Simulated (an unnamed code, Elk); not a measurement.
**Spin–orbit splittings in As**

```
As
1.0
     1.87741    1.08392    3.70434
    -1.87741    1.08392    3.70434
     0.00000   -2.16785    3.70434
As
2
Direct
  0.22443 0.22443 0.22443
  0.77557 0.77557 0.77557
```

Atom numbers follow the list: As1, As2.

Structure from Materials Project entry mp-11 (possibly hypothetical), not relaxed further.

All numbers are computed: DFT, PBE, all-electron APW+lo, Dirac cores, scalar-relativistic bands (Elk 11.2.3 with local patches); DFT, PBE, all-electron APW+lo, Dirac cores, scalar-relativistic bands with second-variational spin-orbit coupling (Elk 11.2.3 with local patches).

Settings: a Γ-centred 11×11×11 k mesh, Fermi–Dirac smearing of 0.0272 eV, R·Kmax = 8 on the mean sphere radius, lmax = 10, no spin polarisation; the unnamed code's LAPW agrees with Elk's plain run of this crystal in finding no gap (where the two part, Elk's levels and gaps are left out).

Levels between -6 and 4 eV, each run counted from its own valence-band top where it has a gap, else its Fermi level. Scalar levels are listed once for both spins; with the coupling every spinor state is counted. Levels near the edges of the range can cross them.

At Γ (0.000, 0.000, 0.000) the scalar-relativistic levels are -2.73, -1.94 (×2), 1.34, 2.65 (×2). What are they with spin–orbit coupling?

-2.76 (×2), -2.02 (×2), -1.81 (×2), 1.33 (×2), 2.55 (×2), 2.77 (×2).

At H0 (0.500, -0.224, 0.224) the scalar-relativistic levels are -5.75, -5.08, -1.73, 1.21. What are they with spin–orbit coupling?

-5.75 (×2), -5.07 (×2), -1.73 (×2), 1.21 (×2).

Wall times with 2 atoms in the input: unnamed code, 59 s on one thread of Arm Neoverse V2. Time covers all that its run computed. Some hosts were shared, and the unnamed code was a development build.
